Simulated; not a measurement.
# InTe (Fm-3m): further runs

The runs below take InTe through single point, relaxation of cell and atoms, with PBE, PBE+D3(BJ).

Program: an electronic-structure code. These are calculated values, not measurements. Logs are shortened: lines on timing, memory, paths and dates and some standing lists are left out, and cuts for length are marked.

## 1. The crystal as given

It takes space group Fm-3m (No. 225, cubic). The conventional cell has a = 6.160 Å, b = 6.160 Å, c = 6.160 Å, α = 90.00°, β = 90.00°, γ = 90.00°. Around Te (site symmetry m-3m) lie 6 In at 3.08 Å. In (site symmetry m-3m) has 6 Te at 3.08 Å as nearest neighbours.

## 2. Single point, PBE

File input.yaml:

```yaml
crystal:
  lattice:
    - [0.0, 3.08, 3.08]
    - [3.08, 0.0, 3.08]
    - [3.08, 3.08, 0.0]
  atoms:
    - { symbol: Te, position: [0.5, 0.5, 0.5] }
    - { symbol: In, position: [0.0, 0.0, 0.0] }
kpoints:
  mp_grid: { grid: [8, 8, 8] }
scf:
  occupations: { method: gaussian, width: 0.026 }
hamiltonian:
  xc: pbe
  pseudopotentials: { kind: all_electron, lapw: { basis_error: 0.001 } }
output:
  forces: true
  stress: true
  eigenvalues: true
```

Potentials or basis: all-electron LAPW, scalar-relativistic.

Started as:

```
> dft run input.yaml --threads 1 --pin off --max-ram 3072MiB --backend cpu --events-out ev --progress --plain --runs-dir out
```

The program printed:

```text
Warning: RAYON_NUM_THREADS=1 ignored (pool sized by the plan → 1); use --threads N
LAPW: plane waves up to 7.220 Å⁻¹, error target 1.0e-3 eV per atom; small_component_spin mean_spin; In in spheres of 1.559 Å, 21 of its electrons in bands, Dirac shells []; Te in spheres of 1.521 Å, 24 of its electrons in bands, Dirac shells [] (how accurate: hamiltonian.pseudopotentials.lapw.basis_error, Limitations)
Engine: dft, aarch64-unknown-linux-gnu
Pseudopotentials: kind: all_electron
Pseudopotential: Te, LAPW, valence charge 24, lapw/all_electron/scalar/gaussian/Te, Koelling and Harmon's equation, gaussian nucleus
Pseudopotential: In, LAPW, valence charge 21, lapw/all_electron/scalar/gaussian/In, Koelling and Harmon's equation, gaussian nucleus
Functional definition: PBE
  parameter kappa = 0.804
  parameter beta = 0.06672455060314922
  exchange = pbe_x(kappa = kappa, mu = beta*pi^2/3)
  correlation = pbe_c(beta = beta)
Crystal: 2 atoms, lattice volume = 58.436 Å³
Basis set: ecut = 198.61571813383793 eV, 339 PW (Γ), exchange–correlation at level 2
Bands: 27, of which v1, the nominal top of the filled ones, is band 23 counted from 1 (22 counted from 0)
Symmetry: 48 space group operations
Space group: Fm-3m (ITA 225), of the structure as read, at distance tolerance 3.9e-5 Å
k-points: 29 of 512
Non-local potential: Te, projectors of the file, none
Non-local potential: In, projectors of the file, none
Initial density: superposition of atomic densities (chi_scale 0.1, normalization cell, long waves kept (reshape's long-wave potential 0.00 eV rms))
Initial wavefunctions: plane waves of lowest kinetic energy (no species holds an atomic orbital)
Functional: x = pbe(κ = 0.804, μ = 0.2195149727645171), c = pbe(β = 0.06672455060314922)
iter 1 solved again at ethr=3.91e-4 eV; its pass at ethr=1.00e-1 eV (dr2=1.76e-1 eV) is discarded
SCF iter   1: F=—  HF=-344930.940445 eV  |F-HF|=—  |Δ(HF+E_count)|=         —  Δρ=1.26e-2  dr2=1.76e-1  ethr=3.91e-4  ⟨swp⟩=2.8  Hψ=5066  notcnv=0
preconditioner: auto → LDOS  [insulator: Δε(μ)=0.083 eV  Ē_g=14.072 eV  σ=0.026 eV  W_gap=0.79  n_scr=14 (ndim 8)  ℏωp=21.2 eV  f_vac=0.022  D(μ)=2.93/eV (n_scr^D=26)  ε∞_Penn≈3.3  β→1.0]
SCF iter   2: F=—  HF=-344930.906862 eV  |F-HF|=—  |Δ(HF+E_count)|=   3.36e-2  Δρ=6.74e-3  dr2=6.31e-2  ethr=3.91e-4  ⟨swp⟩=2.1  Hψ=2409  notcnv=0
SCF iter   3: F=—  HF=-344930.906676 eV  |F-HF|=—  |Δ(HF+E_count)|=   1.86e-4  Δρ=3.01e-3  dr2=1.25e-2  ethr=1.40e-4  ⟨swp⟩=2.0  Hψ=2407  notcnv=0
SCF iter   4: F=—  HF=-344930.881762 eV  |F-HF|=—  |Δ(HF+E_count)|=   2.49e-2  Δρ=1.62e-3  dr2=2.78e-3  ethr=2.78e-5  ⟨swp⟩=2.0  Hψ=2410  notcnv=0
iter 5 solved again at ethr=3.49e-7 eV; its pass at ethr=6.17e-6 eV (dr2=1.57e-4 eV) is discarded
SCF iter   5: F=—  HF=-344930.881172 eV  |F-HF|=—  |Δ(HF+E_count)|=   5.90e-4  Δρ=3.90e-4  dr2=1.57e-4  ethr=3.49e-7  ⟨swp⟩=2.0  Hψ=3893  notcnv=0
SCF iter   6: F=—  HF=-344930.881132 eV  |F-HF|=—  |Δ(HF+E_count)|=   3.98e-5  Δρ=1.74e-4  dr2=3.00e-5  ethr=3.49e-7  ⟨swp⟩=2.0  Hψ=2281  notcnv=0
SCF iter   7: F=—  HF=-344930.881135 eV  |F-HF|=—  |Δ(HF+E_count)|=   3.04e-6  Δρ=5.39e-5  dr2=2.67e-6  ethr=6.66e-8  ⟨swp⟩=2.8  Hψ=2347  notcnv=0
SCF iter   8: F=-344930.881136 eV  HF=-344930.881136 eV  |F-HF|=3.56e-8  |Δ(HF+E_count)|=   9.65e-7  Δρ=8.01e-6  dr2=2.39e-8  ethr=5.93e-9  ⟨swp⟩=3.0  Hψ=2404  notcnv=0
SCF 1 converged in 8 iterations: F = -344930.881136 eV  dr2 = 2.39e-8
SCF converged after 8 iterations
Free energy (F): -344930.881136 eV
Harris-Foulkes:  -344930.881136 eV  (|F-HF|=3.56e-8)
Internal energy: -344930.879822 eV  (E = F + TS)
E sigma→0 (E₀):  -344930.880479 eV
Entropy (-TS):   -0.001314 eV (-0.657 meV/atom)
Fermi energy:    12.677745 eV
--- Per-component energies (eV) ---
  E_band       = -1652.919666
  E_kinetic    = 363245.407190
  E_xc         = -9144.863261
  E_electrostatic = -699031.423750  (all electrons and nuclei)
  E_smearing   = -0.001314  (= −TS)
  E_closure    = 0.000000  (closes the sum)
  E_atoms      = -344924.661949  (free atoms, spherical and without spin; not in F)
  Σ components = -344930.881136   (vs F -344930.881136, Δ=0.00e0)
  Basis errors (estimates in eV, not in F): energy 3.4e-4 per atom: plane waves 3.2e-4 (1.8e-4 summed), levels above the bands 0.0e0, relativity 1.8e-8, radial functions 2.0e-5, core shells 4.5e-9; eigenvalues (radial functions only) 1.7e-6; not estimated: angular momenta, meshes, grids; target (lapw.basis_error) 1.0e-3; muffin-tin radii In 1.559 Å, Te 1.521 Å
--- Forces (eV/Å), atoms counted from 1 ---
  atom   1  Te     0.00000000    -0.00000000    -0.00000000
  atom   2  In     0.00000000     0.00000000     0.00000000
  max |Σ_I F_I| component: 1.02e-30 eV/Å
--- Stress (GPa, compression-positive) ---
        3.032359       0.000000       0.000000
        0.000000       3.032359      -0.000000
        0.000000      -0.000000       3.032359
  P = ⅓ Tr σ = 3.0324 GPa (30.324 kbar)
--- Band table (eV; the first three rows and the last of 29) ---
  k-point 0: bands = ["-147.1114", "-103.0831", "-97.1504", "-97.1504", "-97.1504", "-61.5673", "-61.5673", "-61.5673", "-24.4856", "-24.4856", "-24.4824", "-24.4824", "-24.4824", "-2.1729", "-2.1729", "-2.1511", "-2.1511", "-2.1511", "-0.0797", "10.3376", "10.9119", "10.9119", "10.9119", "17.8712", "17.8712", "17.8712", "18.1137"]
  k-point 1: bands = ["-147.1114", "-103.0831", "-97.1504", "-97.1504", "-97.1504", "-61.5673", "-61.5673", "-61.5673", "-24.4856", "-24.4856", "-24.4824", "-24.4823", "-24.4823", "-2.1772", "-2.1772", "-2.1512", "-2.1478", "-2.1478", "0.0494", "8.9132", "10.9320", "10.9320", "12.1518", "16.8279", "16.9605", "16.9605", "18.2237"]
  k-point 2: bands = ["-147.1114", "-103.0831", "-97.1505", "-97.1504", "-97.1504", "-61.5673", "-61.5673", "-61.5673", "-24.4855", "-24.4855", "-24.4822", "-24.4820", "-24.4820", "-2.1889", "-2.1889", "-2.1516", "-2.1382", "-2.1382", "0.4055", "7.3187", "11.0007", "11.0007", "13.1428", "15.7260", "15.7338", "15.7338", "18.5896"]
  k-point 28: bands = ["-147.1114", "-103.0831", "-97.1505", "-97.1505", "-97.1505", "-61.5673", "-61.5673", "-61.5673", "-24.4858", "-24.4850", "-24.4818", "-24.4818", "-24.4807", "-2.3137", "-2.1823", "-2.1411", "-2.1411", "-2.1089", "1.6964", "7.0518", "8.1053", "8.1053", "12.8779", "15.1355", "17.8653", "17.8653", "20.7020"]
```

Run time: 9.2 s. Hardware: 1 thread of Arm Neoverse V1, shared host; peak memory 0.31 GiB.

What came out:

```yaml
Free_energy: -344930.8811 eV
Pressure: 3.0 GPa
Band_gap_on_the_k_mesh: none (metal or under the smearing width)
```

Levels at points of the mesh, in eV from the Fermi level:
| k point | band 18 | band 19 | band 20 | band 21 | band 22 | band 23 | band 24 | band 25 | band 26 | band 27 |
| --- | --- | --- | --- | --- | --- | --- | --- | --- | --- | --- |
| (0.00, 0.00, 0.00) | -14.83 | -12.76 | -2.34 | -1.77 | -1.77 | -1.77 | 5.19 | 5.19 | 5.19 | 5.44 |
| (0.00, 0.00, -0.50) | -14.80 | -11.58 | -7.12 | -1.51 | -1.51 | 1.01 | 1.83 | 1.83 | 2.00 | 8.57 |
| (0.00, -0.50, -0.50) | -14.79 | -10.97 | -5.39 | -4.13 | -3.41 | -3.41 | 2.64 | 6.78 | 6.78 | 7.97 |

## 3. Single point, PBE

Edit input.yaml of step 2 so:

```diff
@@ -11,3 +11,3 @@
 scf:
-  occupations: { method: gaussian, width: 0.026 }
+  occupations: { method: gaussian, width: 0.016 }
 hamiltonian:
```

Potentials or basis: all-electron LAPW, scalar-relativistic.

Started as:

```
> dft run input.yaml --threads 1 --pin off --max-ram 3072MiB --backend cpu --events-out ev --progress --plain --runs-dir out
```

It took 9.4 s on 1 thread of Arm Neoverse V1, shared host; peak memory 0.31 GiB.

The run converged. Its results:

| Item | Value |
| --- | --- |
| Free energy | -344930.8806 eV |
| Pressure | 3.0 GPa |
| Band gap on the k mesh | none (metal or under the smearing width) |

Levels at points of the mesh, in eV from the Fermi level:
| k point | band 21 | band 22 | band 23 | band 24 | band 25 | band 26 |
| --- | --- | --- | --- | --- | --- | --- |
| (0.00, 0.00, 0.00) | -1.77 | -1.77 | -1.77 | 5.19 | 5.19 | 5.19 |
| (0.00, 0.00, -0.50) | -1.52 | -1.52 | 1.00 | 1.83 | 1.83 | 2.00 |
| (0.00, -0.50, -0.50) | -4.14 | -3.41 | -3.41 | 2.63 | 6.78 | 6.78 |

Spin-orbit coupling is left out, which matters for the levels of Te.

## 4. Single point, PBE

Edit input.yaml of step 3 so:

```diff
@@ -11,3 +11,3 @@
 scf:
-  occupations: { method: gaussian, width: 0.016 }
+  occupations: { method: gaussian, width: 0.018 }
 hamiltonian:
```

Potentials or basis: all-electron LAPW, scalar-relativistic.

Started as:

```
> dft run input.yaml --threads 1 --pin off --max-ram 3072MiB --backend cpu --events-out ev --progress --plain --runs-dir out
```

The program printed:

```text
Warning: RAYON_NUM_THREADS=1 ignored (pool sized by the plan → 1); use --threads N
LAPW: plane waves up to 7.220 Å⁻¹, error target 1.0e-3 eV per atom; small_component_spin mean_spin; In in spheres of 1.559 Å, 21 of its electrons in bands, Dirac shells []; Te in spheres of 1.521 Å, 24 of its electrons in bands, Dirac shells [] (how accurate: hamiltonian.pseudopotentials.lapw.basis_error, Limitations)
Engine: dft, aarch64-unknown-linux-gnu
Pseudopotentials: kind: all_electron
Pseudopotential: Te, LAPW, valence charge 24, lapw/all_electron/scalar/gaussian/Te, Koelling and Harmon's equation, gaussian nucleus
Pseudopotential: In, LAPW, valence charge 21, lapw/all_electron/scalar/gaussian/In, Koelling and Harmon's equation, gaussian nucleus
Functional definition: PBE
  parameter kappa = 0.804
  parameter beta = 0.06672455060314922
  exchange = pbe_x(kappa = kappa, mu = beta*pi^2/3)
  correlation = pbe_c(beta = beta)
Crystal: 2 atoms, lattice volume = 58.436 Å³
Basis set: ecut = 198.61571813383793 eV, 339 PW (Γ), exchange–correlation at level 2
Bands: 27, of which v1, the nominal top of the filled ones, is band 23 counted from 1 (22 counted from 0)
Symmetry: 48 space group operations
Space group: Fm-3m (ITA 225), of the structure as read, at distance tolerance 3.9e-5 Å
k-points: 29 of 512
Non-local potential: Te, projectors of the file, none
Non-local potential: In, projectors of the file, none
[... 23 lines left out ...]
  E_band       = -1652.899429
  E_kinetic    = 363245.386384
  E_xc         = -9144.863447
  E_electrostatic = -699031.402782  (all electrons and nuclei)
  E_smearing   = -0.000891  (= −TS)
  E_closure    = 0.000000  (closes the sum)
  E_atoms      = -344924.661949  (free atoms, spherical and without spin; not in F)
  Σ components = -344930.880735   (vs F -344930.880735, Δ=0.00e0)
  Basis errors (estimates in eV, not in F): energy 3.4e-4 per atom: plane waves 3.2e-4 (1.8e-4 summed), levels above the bands 0.0e0, relativity 1.8e-8, radial functions 2.0e-5, core shells 4.5e-9; eigenvalues (radial functions only) 1.7e-6; not estimated: angular momenta, meshes, grids; target (lapw.basis_error) 1.0e-3; muffin-tin radii In 1.559 Å, Te 1.521 Å
--- Forces (eV/Å), atoms counted from 1 ---
  atom   1  Te     0.00000000    -0.00000000     0.00000000
  atom   2  In     0.00000000     0.00000000    -0.00000000
  max |Σ_I F_I| component: 6.90e-31 eV/Å
--- Stress (GPa, compression-positive) ---
        3.043942      -0.000000       0.000000
       -0.000000       3.043942       0.000000
        0.000000       0.000000       3.043942
  P = ⅓ Tr σ = 3.0439 GPa (30.439 kbar)
--- Band table (eV; the first three rows and the last of 29) ---
  k-point 0: bands = ["-147.1101", "-103.0833", "-97.1492", "-97.1492", "-97.1492", "-61.5675", "-61.5675", "-61.5675", "-24.4844", "-24.4844", "-24.4812", "-24.4812", "-24.4812", "-2.1731", "-2.1731", "-2.1514", "-2.1514", "-2.1514", "-0.0793", "10.3377", "10.9122", "10.9122", "10.9122", "17.8712", "17.8712", "17.8712", "18.1138"]
  k-point 1: bands = ["-147.1101", "-103.0833", "-97.1492", "-97.1492", "-97.1492", "-61.5676", "-61.5675", "-61.5675", "-24.4844", "-24.4844", "-24.4812", "-24.4811", "-24.4811", "-2.1774", "-2.1774", "-2.1514", "-2.1480", "-2.1480", "0.0498", "8.9134", "10.9324", "10.9324", "12.1521", "16.8280", "16.9605", "16.9605", "18.2238"]
  k-point 2: bands = ["-147.1101", "-103.0833", "-97.1492", "-97.1492", "-97.1492", "-61.5676", "-61.5676", "-61.5676", "-24.4843", "-24.4843", "-24.4810", "-24.4808", "-24.4808", "-2.1891", "-2.1891", "-2.1519", "-2.1384", "-2.1384", "0.4060", "7.3189", "11.0011", "11.0011", "13.1430", "15.7261", "15.7338", "15.7338", "18.5898"]
  k-point 28: bands = ["-147.1101", "-103.0833", "-97.1492", "-97.1492", "-97.1492", "-61.5676", "-61.5676", "-61.5676", "-24.4846", "-24.4838", "-24.4806", "-24.4806", "-24.4795", "-2.3139", "-2.1826", "-2.1414", "-2.1414", "-2.1092", "1.6970", "7.0518", "8.1055", "8.1055", "12.8782", "15.1355", "17.8656", "17.8656", "20.7021"]
```

It took 9.4 s on 1 thread of Arm Neoverse V1, shared host; peak memory 0.31 GiB.

Results:

```
Free energy            : -344930.8807 eV
Pressure               : 3.0 GPa
Band gap on the k mesh : none (metal or under the smearing width)
```

Levels at points of the mesh, in eV from the Fermi level:
| k point | band 20 | band 21 | band 22 | band 23 | band 24 | band 25 | band 26 | band 27 |
| --- | --- | --- | --- | --- | --- | --- | --- | --- |
| (0.00, 0.00, 0.00) | -2.34 | -1.77 | -1.77 | -1.77 | 5.19 | 5.19 | 5.19 | 5.43 |
| (0.00, 0.00, -0.50) | -7.12 | -1.52 | -1.52 | 1.00 | 1.83 | 1.83 | 2.00 | 8.56 |
| (0.00, -0.50, -0.50) | -5.40 | -4.14 | -3.41 | -3.41 | 2.63 | 6.78 | 6.78 | 7.96 |

(Continued in part 2 of 2.)
